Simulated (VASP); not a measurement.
# Ag (P6_3/mmc) in VASP: settings compared, part 2 of 2

VASP 6.6.1.

## (5) Equation of state, PBEsol, 18.16 Å³/atom (volume scaled by 1.02)

INCAR reads:

```
PREC = Accurate
ENCUT = 520
EDIFF = 1E-7
ISMEAR = -1
SIGMA = 0.05
LREAL = False
LASPH = True
NELM = 60
ALGO = Normal
ISIF = 2
LWAVE = False
LCHARG = False
GGA = PS
NBANDS = 18
```

KPOINTS reads:

```
Automatic mesh
0
Gamma
  10 10 6
```

POSCAR reads:

```
Ag
1.0
    2.9494045390      0.0000000000      0.0000000000
   -1.4747022695      2.5542592568      0.0000000000
    0.0000000000      0.0000000000      4.8217227788
Ag
2
Direct
    0.6666666667      0.3333333333      0.7500000000
    0.3333333333      0.6666666667      0.2500000000
```

The run is started by

```
$ cat potpaw_PBE.64/Ag/POTCAR > POTCAR
$ mpirun -np 1 vasp_std > vasp.out
```

Run time: 18 s. Hardware: 1 thread of Intel Xeon Platinum 8259CL at 2.50GHz (Skylake/Cascade Lake), shared host; peak memory 0.17 GiB.

The run converged. Its results:

```yaml
Free_energy: -6.5201 eV
Pressure: -7.7 GPa
Band_gap_on_the_k_mesh: none (metal or under the smearing width)
```

Caveat: the PAW data sets were made with another functional, which shifts forces and pressure a little.

## (6) Equation of state, PBEsol, 18.52 Å³/atom (volume scaled by 1.04)

INCAR is that of step 5.

KPOINTS is that of step 5.

POSCAR reads:

```
Ag
1.0
    2.9685570532      0.0000000000      0.0000000000
   -1.4842785266      2.5708458207      0.0000000000
    0.0000000000      0.0000000000      4.8530335443
Ag
2
Direct
    0.6666666667      0.3333333333      0.7500000000
    0.3333333333      0.6666666667      0.2500000000
```

Potentials or basis: VASP PAW PBE potentials, release 64 (Ag).

The run is started by

```
$ cat potpaw_PBE.64/Ag/POTCAR > POTCAR
$ mpirun -np 1 vasp_std > vasp.out
```

Wall time 18 s (1 thread of Intel Xeon Platinum 8259CL at 2.50GHz (Skylake/Cascade Lake), shared host); peak memory 0.17 GiB.

The run converged. Its results:

* Free energy: -6.4832 eV
* Pressure: -9.0 GPa
* Band gap on the k mesh: none (metal or under the smearing width)

Caveat: the PAW data sets were made with another functional, which shifts forces and pressure a little.

## (7) Equation of state, PBEsol, 18.87 Å³/atom (volume scaled by 1.06)

INCAR is that of step 6.

KPOINTS is that of step 6.

POSCAR reads:

```
Ag
1.0
    2.9874655697      0.0000000000      0.0000000000
   -1.4937327848      2.5872210763      0.0000000000
    0.0000000000      0.0000000000      4.8839454194
Ag
2
Direct
    0.6666666667      0.3333333333      0.7500000000
    0.3333333333      0.6666666667      0.2500000000
```

The run is started by

```
$ cat potpaw_PBE.64/Ag/POTCAR > POTCAR
$ mpirun -np 1 vasp_std > vasp.out
```

Run time: 18 s. Hardware: 1 thread of Intel Xeon Platinum 8259CL at 2.50GHz (Skylake/Cascade Lake), shared host; peak memory 0.17 GiB.

It converged, with:

```
Free energy            : -6.4409 eV
Pressure               : -10.1 GPa
Band gap on the k mesh : none (metal or under the smearing width)
```

Caveat: the PAW data sets were made with another functional, which shifts forces and pressure a little.

## (8) Equation of state, PBEsol

Potentials or basis: VASP PAW PBE potentials, release 64 (Ag).

This step only gathers the single runs of the series.

What came out:

```yaml
Equilibrium_volume: "16.71 Å³/atom (rough: see the caveat)"
Bulk_modulus_at_fixed_shape_and_positions: 117 GPa (rough)
```

Energy against volume, from the lowest point:
| volume (Å³/atom) | energy (meV/atom) |
| --- | --- |
| 16.738 | 0.00 |
| 17.094 | 2.99 |
| 17.450 | 10.73 |
| 17.806 | 22.58 |
| 18.162 | 37.99 |
| 18.518 | 56.46 |
| 18.875 | 77.58 |

Caveat: the minimum lies near or beyond the end of the volumes run; the cell was scaled at fixed shape and fractional positions, which overstates the stiffness of a crystal with free parameters, most of all of layers and chains; the PAW data sets were made with another functional, which shifts forces and pressure a little.

## (9) Equation of state, PBE, 16.74 Å³/atom (volume scaled by 0.94)

INCAR reads:

```
SYSTEM = Ag
ALGO = Normal ; EDIFF = 1E-7
ENCUT = 520 ; GGA = PE
ISIF = 2 ; ISMEAR = -1
LASPH = .TRUE. ; LCHARG = .FALSE.
LREAL = .FALSE. ; LWAVE = .FALSE.
NBANDS = 18 ; NELM = 100
PREC = Accurate ; SIGMA = 0.05
```

KPOINTS reads:

```
k-points
0
G
  10 10 6
  0 0 0
```

POSCAR reads:

```
Ag
1.0
    2.8701872985      0.0000000000      0.0000000000
   -1.4350936493      2.4856551142      0.0000000000
    0.0000000000      0.0000000000      4.6922174607
Ag
2
Direct
    0.6666666667      0.3333333333      0.7500000000
    0.3333333333      0.6666666667      0.2500000000
```

Potentials or basis: VASP PAW PBE potentials, release 64 (Ag).

The run is started by

```
$ cat potpaw_PBE.64/Ag/POTCAR > POTCAR
$ mpirun -np 1 vasp_std > vasp.out
```

It took 23 s on 1 thread of Intel Xeon Platinum 8488C (Sapphire Rapids), shared host; peak memory 0.16 GiB.

It converged, with:

* Free energy: -5.3710 eV
* Pressure: 7.3 GPa
* Band gap on the k mesh: none (metal or under the smearing width)

## (10) Equation of state, PBE, 17.09 Å³/atom (volume scaled by 0.96)

INCAR reads:

```
SYSTEM = Ag
  ALGO = Normal
  EDIFF = 1E-7
  ENCUT = 520
  GGA = PE
  ISIF = 2
  ISMEAR = -1
  LASPH = .True.
  LCHARG = .False.
  LREAL = .False.
  LWAVE = .False.
  NBANDS = 18
  NELM = 100
  PREC = Accurate
  SIGMA = 0.05
```

KPOINTS reads:

```
k-points
0
Gamma
  10 10 6
  0 0 0
```

POSCAR reads:

```
Ag
1.0
    2.8904005511      0.0000000000      0.0000000000
   -1.4452002756      2.5031603044      0.0000000000
    0.0000000000      0.0000000000      4.7252623344
Ag
2
Direct
    0.6666666667      0.3333333333      0.7500000000
    0.3333333333      0.6666666667      0.2500000000
```

The run is started by

```
$ cat potpaw_PBE.64/Ag/POTCAR > POTCAR
$ mpirun -np 1 vasp_std > vasp.out
```

Run time: 20 s. Hardware: 1 thread of Intel Xeon Platinum 8488C (Sapphire Rapids), shared host; peak memory 0.16 GiB.

Results (log left out):

```yaml
Free_energy: -5.3981 eV
Pressure: 4.7 GPa
Band_gap_on_the_k_mesh: none (metal or under the smearing width)
```

## (11) Equation of state, PBE, 17.45 Å³/atom (volume scaled by 0.98)

INCAR reads:

```
  PREC = Accurate
  ENCUT = 520
  EDIFF = 1E-7
  ISMEAR = -1
  SIGMA = 0.05
  LREAL = False
  LASPH = True
  NELM = 80
  ALGO = Normal
  ISIF = 2
  LWAVE = False
  LCHARG = False
  GGA = PE
  NBANDS = 18
```

KPOINTS reads:

```
Automatic mesh
0
Gamma
  10 10 6
```

POSCAR reads:

```
Ag
1.0
    2.9103349780      0.0000000000      0.0000000000
   -1.4551674890      2.5204240244      0.0000000000
    0.0000000000      0.0000000000      4.7578513803
Ag
2
Direct
    0.6666666667      0.3333333333      0.7500000000
    0.3333333333      0.6666666667      0.2500000000
```

The run is started by

```
$ cat potpaw_PBE.64/Ag/POTCAR > POTCAR
$ mpirun -np 1 vasp_std > vasp.out
```

It took 20 s on 1 thread of Intel Xeon Platinum 8488C (Sapphire Rapids), shared host; peak memory 0.16 GiB.

The run converged. Its results:

| Item | Value |
| --- | --- |
| Free energy | -5.4143 eV |
| Pressure | 2.5 GPa |
| Band gap on the k mesh | none (metal or under the smearing width) |

## (12) Equation of state, PBE, 18.16 Å³/atom (volume scaled by 1.02)

INCAR reads:

```
PREC     = Accurate       # precision mode
ENCUT    = 520            # plane-wave cutoff, eV
EDIFF    = 1E-7           # SCF threshold, eV
ISMEAR   = -1             # smearing method
SIGMA    = 0.05           # smearing width, eV
LREAL    = F              # projectors in reciprocal space
LASPH    = T              # aspherical terms in the spheres
NELM     = 100            # most SCF steps
ALGO     = Normal         # electronic algorithm
ISIF     = 2              # what is computed and relaxed
LWAVE    = F              # write WAVECAR
LCHARG   = F              # write CHGCAR
GGA      = PE             # functional
NBANDS   = 18             # bands
```

KPOINTS reads:

```
regular mesh
0
Gamma
  10 10 6
```

POSCAR reads:

```
Ag
1.0
    2.9494045390      0.0000000000      0.0000000000
   -1.4747022695      2.5542592568      0.0000000000
    0.0000000000      0.0000000000      4.8217227788
Ag
2
Direct
    0.6666666667      0.3333333333      0.7500000000
    0.3333333333      0.6666666667      0.2500000000
```

Potentials or basis: VASP PAW PBE potentials, release 64 (Ag).

The run is started by

```
$ cat potpaw_PBE.64/Ag/POTCAR > POTCAR
$ mpirun -np 1 vasp_std > vasp.out
```

It took 16 s on 1 thread of Intel Xeon Platinum 8488C (Sapphire Rapids), shared host; peak memory 0.17 GiB.

The run converged. Its results:

```
Free energy            : -5.4196 eV
Pressure               : -1.3 GPa
Band gap on the k mesh : none (metal or under the smearing width)
```

## (13) Equation of state, PBE, 18.52 Å³/atom (volume scaled by 1.04)

INCAR reads:

```
PREC = Accurate ; ENCUT = 520
EDIFF = 1E-7 ; ISMEAR = -1
SIGMA = 0.05 ; LREAL = False
LASPH = True ; NELM = 100
ALGO = Normal ; ISIF = 2
LWAVE = False ; LCHARG = False
GGA = PE ; NBANDS = 18
```

KPOINTS is that of step 12.

POSCAR reads:

```
Ag
1.0
    2.9685570532      0.0000000000      0.0000000000
   -1.4842785266      2.5708458207      0.0000000000
    0.0000000000      0.0000000000      4.8530335443
Ag
2
Direct
    0.6666666667      0.3333333333      0.7500000000
    0.3333333333      0.6666666667      0.2500000000
```

The run is started by

```
$ cat potpaw_PBE.64/Ag/POTCAR > POTCAR
$ mpirun -np 1 vasp_std > vasp.out
```

Run time: 20 s. Hardware: 1 thread of Intel Xeon Platinum 8488C (Sapphire Rapids), shared host; peak memory 0.16 GiB.

It converged, with:

```yaml
Free_energy: -5.4109 eV
Pressure: -2.8 GPa
Band_gap_on_the_k_mesh: none (metal or under the smearing width)
```

## (14) Equation of state, PBE, 18.87 Å³/atom (volume scaled by 1.06)

INCAR reads:

```
SYSTEM = Ag
  PREC = Accurate
  ENCUT = 520
  EDIFF = 1E-7
  ISMEAR = -1
  SIGMA = 0.05
  LREAL = .FALSE.
  LASPH = .TRUE.
  NELM = 100
  ALGO = Normal
  ISIF = 2
  LWAVE = .FALSE.
  LCHARG = .FALSE.
  GGA = PE
  NBANDS = 18
```

KPOINTS reads:

```
regular mesh
0
G
  10 10 6
  0 0 0
```

POSCAR reads:

```
Ag
1.0
    2.9874655697      0.0000000000      0.0000000000
   -1.4937327848      2.5872210763      0.0000000000
    0.0000000000      0.0000000000      4.8839454194
Ag
2
Direct
    0.6666666667      0.3333333333      0.7500000000
    0.3333333333      0.6666666667      0.2500000000
```

The run is started by

```
$ cat potpaw_PBE.64/Ag/POTCAR > POTCAR
$ mpirun -np 1 vasp_std > vasp.out
```

Wall time 16 s (1 thread of Intel Xeon Platinum 8488C (Sapphire Rapids), shared host); peak memory 0.17 GiB.

Results (log left out):

| Quantity | Value |
| --- | --- |
| Free energy | -5.3958 eV |
| Pressure | -4.1 GPa |
| Band gap on the k mesh | none (metal or under the smearing width) |

## (15) Equation of state, PBE

Potentials or basis: VASP PAW PBE potentials, release 64 (Ag).

No new run: the results of the series are fitted here.

What came out:

| Quantity | Value |
| --- | --- |
| Equilibrium volume | 17.91 Å³/atom |
| Bulk modulus at fixed shape and positions | 90 GPa |
| Pressure derivative of the bulk modulus | 5.7 |

Energy against volume, from the lowest point:
| volume (Å³/atom) | energy (meV/atom) |
| --- | --- |
| 16.738 | 25.04 |
| 17.094 | 11.52 |
| 17.450 | 3.40 |
| 17.806 | 0.00 |
| 18.162 | 0.75 |
| 18.518 | 5.11 |
| 18.875 | 12.63 |

Caveat: the cell was scaled at fixed shape and fractional positions, which overstates the stiffness of a crystal with free parameters, most of all of layers and chains.
